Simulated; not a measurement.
# AlGaP2 (P-4m2): further runs

The runs below take AlGaP2 through single point, equation of state, with LDA.

Everything below comes from runs of the program. Logs are shortened: lines on timing, memory, paths and dates and some standing lists are left out, and cuts for length are marked.

## (1) Starting point

Symmetry: P-4m2, No. 115, tetragonal system. The conventional cell has a = 3.865 Å, b = 3.865 Å, c = 5.456 Å, α = 90.00°, β = 90.00°, γ = 90.00°. Around Ga (site symmetry -4m2) lie 4 P at 2.37 Å. P (site symmetry 2mm) has 2 Al at 2.36 Å and 2 Ga at 2.37 Å as nearest neighbours. Around Al (site symmetry -4m2) lie 4 P at 2.36 Å.

The cell comes from a database or a generator and needn't be the stable form of this composition.

## (2) Single point, LDA, 19.16 Å³/atom (volume scaled by 0.94)

input.yaml

```yaml
crystal:
  lattice:
    - [3.7865825996, 0.0, 0.0]
    - [0.0, 3.7865825996, 0.0]
    - [0.0, 0.0, 5.3442376253]
  atoms:
    - { symbol: Ga, position: [0.0, 0.0, 0.0] }
    - { symbol: P, position: [0.5, 0.0, 0.7496088] }
    - { symbol: P, position: [0.0, 0.5, 0.2503912] }
    - { symbol: Al, position: [0.5, 0.5, 0.5] }
kpoints:
  mp_grid: { grid: [7, 7, 5] }
scf:
  occupations: { method: fermi_dirac, width: 0.05 }
hamiltonian:
  xc: lda
  pseudopotentials: { kind: all_electron, lapw: { basis_error: 0.002 } }
output:
  forces: true
  stress: true
  eigenvalues: true
```

Potentials or basis: all-electron LAPW, scalar-relativistic.

The run is started by

```console
$ dft run input.yaml --threads 2 --pin off --max-ram 6144MiB --backend cpu --events-out ev --progress --plain --runs-dir out
```

Standard output:

```text
Warning: RAYON_NUM_THREADS=2 ignored (pool sized by the plan → 2); use --threads N
LAPW: plane waves up to 8.373 Å⁻¹, error target 2.0e-3 eV per atom; small_component_spin mean_spin; Al in spheres of 1.277 Å, 11 of its electrons in bands, Dirac shells []; P in spheres of 1.039 Å, 13 of its electrons in bands, Dirac shells []; Ga in spheres of 1.280 Å, 21 of its electrons in bands, Dirac shells [] (how accurate: hamiltonian.pseudopotentials.lapw.basis_error, Limitations)
Engine: dft, aarch64-unknown-linux-gnu
Pseudopotentials: kind: all_electron
Pseudopotential: Ga, LAPW, valence charge 21, lapw/all_electron/scalar/gaussian/Ga, Koelling and Harmon's equation, gaussian nucleus
Pseudopotential: P, LAPW, valence charge 13, lapw/all_electron/scalar/gaussian/P, Koelling and Harmon's equation, gaussian nucleus
Pseudopotential: Al, LAPW, valence charge 11, lapw/all_electron/scalar/gaussian/Al, Koelling and Harmon's equation, gaussian nucleus
Functional definition: SPW92
  exchange = slater_x
  correlation = pw_c
Crystal: 4 atoms, lattice volume = 76.627 Å³
Basis set: ecut = 267.11171461064225 eV, 727 PW (Γ), exchange–correlation at level 2
Bands: 35, of which v1, the nominal top of the filled ones, is band 29 counted from 1 (28 counted from 0)
Symmetry: 8 space group operations
Space group: P-4m2 (ITA 115), of the structure as read, at distance tolerance 4.2e-5 Å
k-points: 30 of 245 (time reversal used)
Non-local potential: Ga, projectors of the file, none
Non-local potential: P, projectors of the file, none
Non-local potential: Al, projectors of the file, none
Initial density: superposition of atomic densities (chi_scale 0.1, normalization cell, long waves kept (reshape's long-wave potential 0.01 eV rms))
Initial wavefunctions: plane waves of lowest kinetic energy (no species holds an atomic orbital)
Functional: x = slater, c = lda
iter 1 solved again at ethr=3.71e-3 eV; its pass at ethr=1.00e-1 eV (dr2=2.15e0 eV) is discarded
SCF iter   1: F=—  HF=-77968.326668 eV  |F-HF|=—  |Δ(HF+E_count)|=         —  Δρ=4.49e-2  dr2=2.16e0  ethr=3.71e-3  ⟨swp⟩=2.1  Hψ=7309  notcnv=0
preconditioner: auto → Resta (q_TF=auto, 2.605 Å⁻¹)  ε∞=3.8  [insulator: Δε(μ)=2.035 eV  Ē_g=12.912 eV  σ=0.050 eV  W_gap=1.00  n_scr=20 (ndim 8)  ℏωp=21.6 eV  f_vac=0.000  D(μ)=0.00/eV (n_scr^D=0)  ε∞_Penn≈3.8]
SCF iter   2: F=—  HF=-77967.721859 eV  |F-HF|=—  |Δ(HF+E_count)|=   6.05e-1  Δρ=2.37e-2  dr2=5.47e-1  ethr=3.71e-3  ⟨swp⟩=2.1  Hψ=2975  notcnv=0
SCF iter   3: F=—  HF=-77967.600043 eV  |F-HF|=—  |Δ(HF+E_count)|=   1.22e-1  Δρ=8.64e-3  dr2=8.22e-2  ethr=9.42e-4  ⟨swp⟩=2.5  Hψ=2994  notcnv=0
SCF iter   4: F=—  HF=-77967.545973 eV  |F-HF|=—  |Δ(HF+E_count)|=         —  Δρ=3.63e-3  dr2=1.62e-2  ethr=1.42e-4  ⟨swp⟩=2.0  Hψ=2975  notcnv=0
the basis was enlarged: its passes take 3.5 MiB over the memory plan, 2 of 2 planned eigensolver slots
iter 5 solved again at ethr=2.39e-6 eV; its pass at ethr=2.80e-5 eV (dr2=1.38e-3 eV) is discarded
SCF iter   5: F=—  HF=-77967.539496 eV  |F-HF|=—  |Δ(HF+E_count)|=   6.48e-3  Δρ=1.12e-3  dr2=1.38e-3  ethr=2.39e-6  ⟨swp⟩=2.0  Hψ=4927  notcnv=0
SCF iter   6: F=—  HF=-77967.539615 eV  |F-HF|=—  |Δ(HF+E_count)|=   1.19e-4  Δρ=2.78e-4  dr2=7.59e-5  ethr=2.38e-6  ⟨swp⟩=2.0  Hψ=2794  notcnv=0
SCF iter   7: F=—  HF=-77967.539626 eV  |F-HF|=—  |Δ(HF+E_count)|=   1.08e-5  Δρ=6.36e-5  dr2=3.34e-6  ethr=1.31e-7  ⟨swp⟩=2.4  Hψ=2805  notcnv=0
SCF iter   8: F=—  HF=-77967.539627 eV  |F-HF|=—  |Δ(HF+E_count)|=   1.44e-6  Δρ=1.11e-5  dr2=1.31e-7  ethr=5.75e-9  ⟨swp⟩=2.9  Hψ=2850  notcnv=0
SCF iter   9: F=-77967.539627 eV  HF=-77967.539627 eV  |F-HF|=1.09e-9  |Δ(HF+E_count)|=   4.93e-8  Δρ=3.66e-6  dr2=1.18e-8  ethr=2.25e-10  ⟨swp⟩=2.3  Hψ=2805  notcnv=0
SCF 1 converged in 9 iterations: F = -77967.539627 eV  dr2 = 1.18e-8
SCF converged after 9 iterations
Free energy (F): -77967.539627 eV
Harris-Foulkes:  -77967.539627 eV  (|F-HF|=1.09e-9)
Internal energy: -77967.539627 eV  (E = F + TS)
E sigma→0 (E₀):  -77967.539627 eV
Entropy (-TS):   -0.000000 eV (-0.000 meV/atom)
Fermi energy:    8.614567 eV
--- Per-component energies (eV) ---
  E_band       = -3274.488925
  E_kinetic    = 79046.653309
  E_xc         = -3668.279883
  E_electrostatic = -153345.913053  (all electrons and nuclei)
  E_smearing   = -0.000000  (= −TS)
  E_closure    = 0.000000  (closes the sum)
  E_atoms      = -77945.750424  (free atoms, spherical and without spin; not in F)
  Σ components = -77967.539627   (vs F -77967.539627, Δ=0.00e0)
  Basis errors (estimates in eV, not in F): energy 7.0e-4 per atom: plane waves 6.2e-4 (3.7e-4 summed), levels above the bands 1.3e-46, relativity 4.2e-9, radial functions 8.1e-5, core shells 1.2e-10; eigenvalues (radial functions only) 1.8e-5; not estimated: angular momenta, meshes, grids; target (lapw.basis_error) 2.0e-3; muffin-tin radii Al 1.277 Å, P 1.039 Å, Ga 1.280 Å
--- Forces (eV/Å), atoms counted from 1 ---
  atom   1  Ga     0.00000000     0.00000000    -0.00000000
  atom   2  P      0.00000000    -0.00000000     0.10214358
  atom   3  P      0.00000000    -0.00000000    -0.10214358
  atom   4  Al    -0.00000000     0.00000000     0.00000000
  max |Σ_I F_I| component: 3.53e-17 eV/Å
--- Stress (GPa, compression-positive) ---
        3.378031       0.000000       0.000000
        0.000000       3.378031       0.000000
        0.000000       0.000000       3.363372
  P = ⅓ Tr σ = 3.3731 GPa (33.731 kbar)
--- Band table (eV; the first three rows and the last of 30) ---
  k-point 0: bands = ["-158.3762", "-158.3762", "-134.4398", "-109.7269", "-109.7269", "-109.7111", "-109.7110", "-109.6922", "-109.6922", "-93.7612", "-85.6639", "-85.6619", "-85.6619", "-55.9594", "-55.9594", "-55.9587", "-6.6845", "-6.5809", "-6.5809", "-6.5266", "-6.4882", "-4.4899", "-1.5439", "1.6136", "5.3499", "5.3499", "7.8606", "7.9309", "7.9309", "9.3782", "9.6835", "10.9882", "12.0896", "12.0922", "12.0922"]
  k-point 1: bands = ["-158.3762", "-158.3762", "-134.4398", "-109.7269", "-109.7269", "-109.7111", "-109.7110", "-109.6922", "-109.6922", "-93.7612", "-85.6639", "-85.6619", "-85.6619", "-55.9594", "-55.9594", "-55.9587", "-6.6869", "-6.5811", "-6.5811", "-6.5258", "-6.4882", "-4.3232", "-2.0723", "2.3189", "5.5088", "5.5088", "6.9911", "7.5149", "7.5149", "9.3990", "10.2034", "11.5910", "11.8171", "12.7084", "12.7084"]
  k-point 2: bands = ["-158.3762", "-158.3762", "-134.4398", "-109.7269", "-109.7269", "-109.7110", "-109.7110", "-109.6922", "-109.6922", "-93.7612", "-85.6639", "-85.6619", "-85.6619", "-55.9594", "-55.9594", "-55.9587", "-6.6905", "-6.5816", "-6.5816", "-6.5246", "-6.4882", "-3.8606", "-2.9520", "3.6978", "5.4963", "5.9585", "5.9585", "6.7356", "6.7356", "9.8534", "10.7156", "11.2101", "12.3219", "14.0703", "14.0703"]
  k-point 29: bands = ["-158.3762", "-158.3762", "-134.4398", "-109.7269", "-109.7269", "-109.7110", "-109.7110", "-109.6923", "-109.6922", "-93.7612", "-85.6639", "-85.6619", "-85.6619", "-55.9596", "-55.9596", "-55.9586", "-6.6526", "-6.6493", "-6.5460", "-6.5247", "-6.4959", "-1.6732", "-1.5465", "1.4200", "2.5494", "3.9657", "4.2901", "5.0096", "5.2384", "11.1805", "11.8689", "12.6391", "13.3784", "13.8168", "14.8850"]
```

Wall time 21 s (2 threads of Arm Neoverse V1, shared host); peak memory 0.37 GiB.

What came out:

```
Free energy            : -77967.5396 eV
Pressure               : 3.4 GPa
Largest force          : 0.102 eV/Å
Band gap on the k mesh : 1.38 eV, indirect (least direct gap 1.45 eV)
```

Caveat: an odd mesh through Γ misses points on the zone boundary, where band edges often lie.

## (3) Single point, LDA, 19.56 Å³/atom (volume scaled by 0.96)

input.yaml: that of step 2 with these lines changed.

```diff
@@ -2,5 +2,5 @@
   lattice:
-    - [3.7865825996, 0.0, 0.0]
-    - [0.0, 3.7865825996, 0.0]
-    - [0.0, 0.0, 5.3442376253]
+    - [3.8132495529, 0.0, 0.0]
+    - [0.0, 3.8132495529, 0.0]
+    - [0.0, 0.0, 5.3818743415]
   atoms:
```

Potentials or basis: all-electron LAPW, scalar-relativistic.

The run is started by

```console
$ dft run input.yaml --threads 2 --pin off --max-ram 6144MiB --backend cpu --events-out ev --progress --plain --runs-dir out
```

Wall time 21 s (2 threads of Arm Neoverse V1, shared host); peak memory 0.37 GiB.

Results (log left out):

```
Free energy            : -77967.5630 eV
Pressure               : 1.3 GPa
Largest force          : 0.094 eV/Å
Band gap on the k mesh : 1.42 eV, indirect (least direct gap 1.48 eV)
```

Caveat: an odd mesh through Γ misses points on the zone boundary, where band edges often lie.

## (4) Single point, LDA, 19.97 Å³/atom (volume scaled by 0.98)

input.yaml: that of step 3 with these lines changed.

```diff
@@ -2,5 +2,5 @@
   lattice:
-    - [3.8132495529, 0.0, 0.0]
-    - [0.0, 3.8132495529, 0.0]
-    - [0.0, 0.0, 5.3818743415]
+    - [3.8395486567, 0.0, 0.0]
+    - [0.0, 3.8395486567, 0.0]
+    - [0.0, 0.0, 5.4189918892]
   atoms:
```

The run is started by

```console
$ dft run input.yaml --threads 2 --pin off --max-ram 6144MiB --backend cpu --events-out ev --progress --plain --runs-dir out
```

It took 21 s on 2 threads of Arm Neoverse V1, shared host; peak memory 0.37 GiB.

It converged, with:

```yaml
Free_energy: -77967.5662 eV
Pressure: -0.6 GPa
Largest_force: 0.085 eV/Å
Band_gap_on_the_k_mesh: 1.45 eV, indirect (least direct gap 1.52 eV)
```

Caveat: an odd mesh through Γ misses points on the zone boundary, where band edges often lie.

## (5) Single point, LDA, 20.38 Å³/atom

input.yaml: that of step 4 with these lines changed.

```diff
@@ -2,5 +2,5 @@
   lattice:
-    - [3.8395486567, 0.0, 0.0]
-    - [0.0, 3.8395486567, 0.0]
-    - [0.0, 0.0, 5.4189918892]
+    - [3.86549234, 0.0, 0.0]
+    - [0.0, 3.86549234, 0.0]
+    - [0.0, 0.0, 5.45560781]
   atoms:
```

The run is started by

```console
$ dft run input.yaml --threads 2 --pin off --max-ram 6144MiB --backend cpu --events-out ev --progress --plain --runs-dir out
```

Run time: 21 s. Hardware: 2 threads of Arm Neoverse V1, shared host; peak memory 0.37 GiB.

It converged, with:

```
Free energy            : -77967.5513 eV
Pressure               : -2.3 GPa
Largest force          : 0.076 eV/Å
Band gap on the k mesh : 1.49 eV, indirect (least direct gap 1.55 eV)
```

Caveat: an odd mesh through Γ misses points on the zone boundary, where band edges often lie.

## (6) Single point, LDA, 20.79 Å³/atom (volume scaled by 1.02)

input.yaml: that of step 5 with these lines changed.

```diff
@@ -2,5 +2,5 @@
   lattice:
-    - [3.86549234, 0.0, 0.0]
-    - [0.0, 3.86549234, 0.0]
-    - [0.0, 0.0, 5.45560781]
+    - [3.8910923731, 0.0, 0.0]
+    - [0.0, 3.8910923731, 0.0]
+    - [0.0, 0.0, 5.491738716]
   atoms:
```

Potentials or basis: all-electron LAPW, scalar-relativistic.

The run is started by

```console
$ dft run input.yaml --threads 2 --pin off --max-ram 6144MiB --backend cpu --events-out ev --progress --plain --runs-dir out
```

Run time: 19 s. Hardware: 2 threads of Arm Neoverse V1, shared host; peak memory 0.36 GiB.

The run converged. Its results:

* Free energy: -77967.5201 eV
* Pressure: -3.8 GPa
* Largest force: 0.067 eV/Å
* Band gap on the k mesh: 1.51 eV, indirect (least direct gap 1.58 eV)

Caveat: an odd mesh through Γ misses points on the zone boundary, where band edges often lie.

## (7) Single point, LDA, 21.19 Å³/atom (volume scaled by 1.04)

input.yaml: that of step 6 with these lines changed.

```diff
@@ -2,5 +2,5 @@
   lattice:
-    - [3.8910923731, 0.0, 0.0]
-    - [0.0, 3.8910923731, 0.0]
-    - [0.0, 0.0, 5.491738716]
+    - [3.9163599147, 0.0, 0.0]
+    - [0.0, 3.9163599147, 0.0]
+    - [0.0, 0.0, 5.5274003563]
   atoms:
```

The run is started by

```console
$ dft run input.yaml --threads 2 --pin off --max-ram 6144MiB --backend cpu --events-out ev --progress --plain --runs-dir out
```

Wall time 19 s (2 threads of Arm Neoverse V1, shared host); peak memory 0.36 GiB.

The run converged. Its results:

- Free energy: -77967.4744 eV
- Pressure: -5.1 GPa
- Largest force: 0.058 eV/Å
- Band gap on the k mesh: 1.54 eV, indirect (least direct gap 1.59 eV)

Caveat: an odd mesh through Γ misses points on the zone boundary, where band edges often lie.

## (8) Single point, LDA, 21.60 Å³/atom (volume scaled by 1.06)

input.yaml: that of step 7 with these lines changed.

```diff
@@ -2,5 +2,5 @@
   lattice:
-    - [3.9163599147, 0.0, 0.0]
-    - [0.0, 3.9163599147, 0.0]
-    - [0.0, 0.0, 5.5274003563]
+    - [3.9413055548, 0.0, 0.0]
+    - [0.0, 3.9413055548, 0.0]
+    - [0.0, 0.0, 5.5626076772]
   atoms:
```

The run is started by

```console
$ dft run input.yaml --threads 2 --pin off --max-ram 6144MiB --backend cpu --events-out ev --progress --plain --runs-dir out
```

It took 19 s on 2 threads of Arm Neoverse V1, shared host; peak memory 0.36 GiB.

It converged, with:

| Quantity | Value |
| --- | --- |
| Free energy | -77967.4156 eV |
| Pressure | -6.4 GPa |
| Largest force | 0.049 eV/Å |
| Band gap on the k mesh | 1.51 eV, direct |

Caveat: an odd mesh through Γ misses points on the zone boundary, where band edges often lie.

## (9) Equation of state, LDA

Potentials or basis: all-electron LAPW, scalar-relativistic.

This step only gathers the single runs of the series.

Results:

* Equilibrium volume: 19.83 Å³/atom
* Bulk modulus at fixed shape and positions: 90 GPa
* Pressure derivative of the bulk modulus: 4.3

Energy against volume, from the lowest point:
| volume (Å³/atom) | energy (meV/atom) |
| --- | --- |
| 19.157 | 6.64 |
| 19.564 | 0.80 |
| 19.972 | 0.00 |
| 20.379 | 3.73 |
| 20.787 | 11.53 |
| 21.195 | 22.96 |
| 21.602 | 37.65 |

Caveat: the cell was scaled at fixed shape and fractional positions, which overstates the stiffness of a crystal with free parameters, most of all of layers and chains.
